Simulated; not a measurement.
A plane-wave DFT run (scalar-relativistic PAW potentials unless the input names others): input and command.

```yaml
crystal:
  lattice:
    - [2.16944, 0.0, 0.0]
    - [0.0, 2.16944, 0.0]
    - [0.0, 0.0, 2.16944]
  atoms:
    - { symbol: Mg, position: [0.0, 0.0, 0.0] }
    - { symbol: Rh, position: [0.5290397522, 0.5, 0.5] }
basis:
  ecutwfc: 420
kpoints:
  mp_grid: { grid: [12, 12, 12] }
hamiltonian:
  xc: pbesol
scf:
  occupations: { method: gaussian, width: 0.1 }
  max_iter: 75
output:
  forces: true
  eigenvalues: true
  stress: true
```

```bash
dft run input.yaml --threads 1 --pin off --max-ram 1331MiB --backend cpu --events-out ev --progress --plain --runs-dir out
```

Abridged log:
```
Basis set: ecut = 420 eV, 203 PW (Γ), exchange–correlation on 30×30×30 points (8 copies of the dense FFT grid, shifted against one another)
Bands: 18, of which v1, the nominal top of the filled ones, is band 14 counted from 1 (13 counted from 0)
Symmetry: 8 space group operations
k-points: 196 of 1728 (time reversal used)
SCF iter   1: F=—  HF=-8219.725935 eV  |F-HF|=—  |Δ(HF+E_count)|=         —  Δρ=1.04e-1  dr2=9.63e-1  ethr=1.77e-3  ⟨swp⟩=5.0  Hψ=16790  notcnv=0
SCF iter   2: F=—  HF=-8219.599137 eV  |F-HF|=—  |Δ(HF+E_count)|=   1.27e-1  Δρ=4.94e-2  dr2=2.14e-1  ethr=1.77e-3  ⟨swp⟩=2.3  Hψ=6519  notcnv=0  defer=91
SCF iter   3: F=—  HF=-8219.621028 eV  |F-HF|=—  |Δ(HF+E_count)|=   2.19e-2  Δρ=9.96e-3  dr2=4.00e-3  ethr=7.91e-4  ⟨swp⟩=2.5  Hψ=5578  notcnv=0  defer=91
SCF iter   4: F=—  HF=-8219.625898 eV  |F-HF|=—  |Δ(HF+E_count)|=   4.87e-3  Δρ=4.89e-3  dr2=1.53e-3  ethr=1.48e-5  ⟨swp⟩=2.0  Hψ=6755  notcnv=0  defer=90
SCF iter   5: F=—  HF=-8219.625483 eV  |F-HF|=—  |Δ(HF+E_count)|=   4.16e-4  Δρ=7.95e-4  dr2=2.92e-5  ethr=5.67e-6  ⟨swp⟩=2.0  Hψ=4491  notcnv=0  defer=90
SCF iter   6: F=—  HF=-8219.625489 eV  |F-HF|=—  |Δ(HF+E_count)|=   6.52e-6  Δρ=1.23e-4  dr2=1.08e-6  ethr=1.08e-7  ⟨swp⟩=2.0  Hψ=4567  notcnv=0  defer=90
SCF iter   7: F=-8219.625489 eV  HF=-8219.625489 eV  |F-HF|=5.56e-8  |Δ(HF+E_count)|=   2.29e-7  Δρ=3.50e-5  dr2=8.17e-8  ethr=3.70e-10  ⟨swp⟩=7.7  Hψ=17219  notcnv=0
SCF 1 converged in 7 iterations: F = -8219.625489 eV  dr2 = 8.17e-8
SCF converged after 7 iterations
Free energy (F): -8219.625489 eV
Harris-Foulkes:  -8219.625489 eV  (|F-HF|=5.56e-8)
Internal energy: -8219.623231 eV  (E = F + TS)
E sigma→0 (E₀):  -8219.624360 eV
Entropy (-TS):   -0.002258 eV (-1.129 meV/atom)
Fermi energy:    49.651442 eV
--- Forces (eV/Å), atoms counted from 1 ---
  atom   1  Mg     4.40485363     0.00000000     0.00000000
  atom   2  Rh    -4.40484203     0.00000000     0.00000000
--- Stress (GPa, compression-positive) ---
     1366.641223       0.000000       0.000000
        0.000000    1377.778167       0.000000
        0.000000       0.000000    1377.778167
  P = ⅓ Tr σ = 1374.0659 GPa (13740.659 kbar)
```

**Question.** The run was meant for a cell not far from equilibrium. What is wrong with this input?

**Answer.** The fault is a lattice far too small (lattice vectors times 0.700). Setting it back cures it. The run converged all the same, with an energy at zero smearing 16.0 eV/atom above the reference's, pressure 1374.07 GPa, largest force 4.405 eV/Å, no gap on the mesh, so convergence alone doesn't show that an input is right. A reference run of the cell with lattice vectors 3.0992 0.0000 0.0000; 0.0000 3.0992 0.0000; 0.0000 0.0000 3.0992 Å and the atoms in their places converged with pressure -1.69 GPa, largest force 0.504 eV/Å, no gap on the mesh.

Of two timed runs behind this (inputs of 2 atoms), the shorter took 5 s of wall time and the longer 13 s, on one thread (processor not recorded). Of these: PBEsol single point, 13 s. The program was a development build.
